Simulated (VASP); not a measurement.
HPbBrO:

```
H Pb Br O
1.0
     7.50472    0.00000    0.00000
     0.00000    4.14855    0.00000
     0.00000    0.00000   10.17900
H Pb Br O
4 4 4 4
Direct
  0.29807 0.25000 0.61419
  0.79807 0.25000 0.88581
  0.70193 0.75000 0.38581
  0.20193 0.75000 0.11419
  0.19560 0.25000 0.91582
  0.69560 0.25000 0.58418
  0.80440 0.75000 0.08418
  0.30440 0.75000 0.41581
  0.05437 0.75000 0.67985
  0.55437 0.75000 0.82015
  0.94563 0.25000 0.32015
  0.44563 0.25000 0.17985
  0.37765 0.25000 0.53835
  0.87765 0.25000 0.96165
  0.62235 0.75000 0.46165
  0.12235 0.75000 0.03835
```

The cell comes from a database or a generator and needn't be the stable form of this composition.

Base run:

- Program: VASP 6.6.1
- Functional: PBE
- Potentials or basis: VASP PAW PBE potentials, release 64 (H, Pb_d, Br, O)
- Cutoff: 520 eV
- k mesh: 3 × 5 × 2
- Occupations: fermi-dirac, width 0.02 eV
- Spin: no spin polarisation

Its results: band gap on the k mesh 3.12 eV, indirect (least direct gap 3.17 eV); pressure 0.1 GPa; largest force 0.131 eV/Å.

Problem. The run is repeated on the same cell with these changes: k mesh from 3 × 5 × 2 to 3 × 5 × 2, shifted. What comes out?

Solution. Band gap on the k mesh 3.48 eV, direct; pressure 0.1 GPa; largest force 0.131 eV/Å.

Caveats: spin-orbit coupling is left out, which as a rule narrows the gap of such compounds by several tenths of an eV; an odd mesh through Γ misses points on the zone boundary, where band edges often lie (some runs).

Of two timed runs behind this (inputs of 16 atoms), the shorter took 2.9 min of wall time and the longer 5.3 min, on one MPI rank of Intel Xeon Platinum 8488C (Sapphire Rapids). Launch command: `mpirun -np 1 vasp_std > vasp.out`. The hosts were shared, so the times are rough.
